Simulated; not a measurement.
# Hf2N2O: random displacements

This session takes Hf2N2O and sets out to compute energies and forces of randomly disturbed cells.

Computed with an electronic-structure code (DFT r2SCAN, scalar-relativistic, plane waves, PAW, unless a step's input says otherwise).

### 1 Starting point

It takes space group P2_1/m (No. 11, monoclinic). The conventional cell has a = 4.255 Å, b = 3.427 Å, c = 8.664 Å, α = 90.00°, β = 100.35°, γ = 90.00°. Hf (site symmetry m) has 6 N at 2.10 to 2.43 Å in its first shell of neighbours. Hf (site symmetry m) has 3 O at 1.99 to 2.20 Å and 2 N at 2.17 to 2.30 Å in its first shell of neighbours. N (site symmetry m) is surrounded by 4 Hf at 2.10 to 2.30 Å. Around N (site symmetry m) lie 4 Hf at 2.12 to 2.43 Å. O (site symmetry m) is surrounded by 3 Hf at 1.99 to 2.20 Å.

Coordinates:

```cif
data_structure
_symmetry_space_group_name_H-M 'P2_1/m'
_symmetry_Int_Tables_number 11
_cell_length_a 4.2546
_cell_length_b 3.4271
_cell_length_c 8.6637
_cell_angle_alpha 90.000
_cell_angle_beta 100.346
_cell_angle_gamma 90.000
_cell_volume 124.27
loop_
_atom_site_label
_atom_site_type_symbol
_atom_site_symmetry_multiplicity
_atom_site_Wyckoff_symbol
_atom_site_fract_x
_atom_site_fract_y
_atom_site_fract_z
_atom_site_occupancy
Hf1 Hf 2 e 0.21048 0.75000 0.89330 1
Hf2 Hf 2 e 0.37775 0.75000 0.32944 1
N1 N 2 e 0.16820 0.25000 0.75077 1
N2 N 2 e 0.28445 0.25000 0.09620 1
O1 O 2 e 0.68503 0.75000 0.56221 1
```

It goes back to an entry of the Materials Project, which need not be the stable form.

This cell was relaxed beforehand with the same method: volume 12.43 Å³/atom, gap on the mesh 1.59 eV.

### 2 Zero of energy

The reference gives a free energy of -65627.1142 eV, pressure 0.00 GPa, largest force 0.005 eV/Å and gap on the mesh 1.59 eV. It was computed beforehand with the settings of the runs below.

### 3 The scan: random displacements

All atoms are moved at random with no net shift, in some cells together with a random strain.

### 4 rms move = 0.079 Å

input.yaml reads:

```yaml
crystal:
  lattice:
    - [4.2808240672, 0.0447391527, -0.0225460326]
    - [0.0360226377, 3.359577271, -0.007688406]
    - [-1.5769187104, -0.0353041042, 8.5191312978]
  atoms:
    - { symbol: Hf, position: [0.2119047897, 0.7376515247, 0.8861954437] }
    - { symbol: Hf, position: [0.3821185567, 0.7497625957, 0.3270936503] }
    - { symbol: Hf, position: [0.6026567019, 0.2616178986, 0.6636260281] }
    - { symbol: Hf, position: [0.7944286572, 0.2514901065, 0.1106237024] }
    - { symbol: "N", position: [0.1582739354, 0.2460100572, 0.7422555288] }
    - { symbol: "N", position: [0.3017204586, 0.2577939713, 0.1006737666] }
    - { symbol: "N", position: [0.7129048303, 0.7563778559, 0.9049527918] }
    - { symbol: "N", position: [0.8582236719, 0.7476728944, 0.2593089609] }
    - { symbol: O, position: [0.6751945192, 0.7304442961, 0.562907437] }
    - { symbol: O, position: [0.3025738791, 0.2611787996, 0.4423626905] }
basis:
  ecutwfc: 500
kpoints:
  mp_grid: { grid: [8, 8, 4] }
hamiltonian:
  xc: r2scan
scf:
  occupations: { method: gaussian, width: 0.05 }
output:
  forces: true
  stress: true
  eigenvalues: true
```

The run is started by

```sh
$ dft run input.yaml --threads 2 --pin off --max-ram 5120MiB --backend cpu --events-out ev --progress --plain --runs-dir out
```

### 5 At rms move = 0.115 Å

input.yaml reads:

```yaml
crystal:
  lattice:
    - [4.1820203365, 0.0645350614, 0.0245729729]
    - [0.0520344963, 3.4652421219, 0.0258021076]
    - [-1.4464525956, 0.0408219352, 8.6722548176]
  atoms:
    - { symbol: Hf, position: [0.2313272884, 0.730600353, 0.902756925] }
    - { symbol: Hf, position: [0.3860090956, 0.7763169907, 0.3262962411] }
    - { symbol: Hf, position: [0.6192685329, 0.2429821226, 0.6558937626] }
    - { symbol: Hf, position: [0.7907514985, 0.2708434942, 0.1084044929] }
    - { symbol: "N", position: [0.1743717, 0.281743917, 0.7443613789] }
    - { symbol: "N", position: [0.2634708636, 0.2455836418, 0.0994611086] }
    - { symbol: "N", position: [0.706987127, 0.7636747638, 0.897789828] }
    - { symbol: "N", position: [0.8216031756, 0.7238005641, 0.2594135214] }
    - { symbol: O, position: [0.6745095204, 0.7056448351, 0.566862612] }
    - { symbol: O, position: [0.3317011979, 0.2588093175, 0.4387601294] }
basis:
  ecutwfc: 500
kpoints:
  mp_grid: { grid: [8, 8, 4] }
hamiltonian:
  xc: r2scan
scf:
  occupations: { method: gaussian, width: 0.05 }
output:
  forces: true
  stress: true
  eigenvalues: true
```

(Steps that only read results are left out.)

**Question.** What will these runs give?

**Answer**, as computed:

```
      quantity                                     value
costliest cell  147.6 meV/atom at an rms move of 0.115 Å
```

**Reading.** The cost runs from 45.1 to 147.6 meV/atom. Energy over the square of the rms move lies between 7.3 and 11.1 eV/Å² per atom; a harmonic solid under isotropic random moves would keep it roughly constant, while strain and close contacts change it. The gap on the mesh stays between 1.24 and 1.59 eV. These runs have no spin-orbit coupling; with Hf it would split and shift bands.

Wall time of the runs with 10 atoms in the input, where recorded: r2SCAN single point (3 runs), 73 to 75 s each; r2SCAN cell relaxation, 5.4 min. They ran on 2 threads of Arm Neoverse V2 or Intel Xeon 6975P-C (Granite Rapids). This isn't a like-for-like benchmark. The hosts were shared with other jobs. The program was a development build.
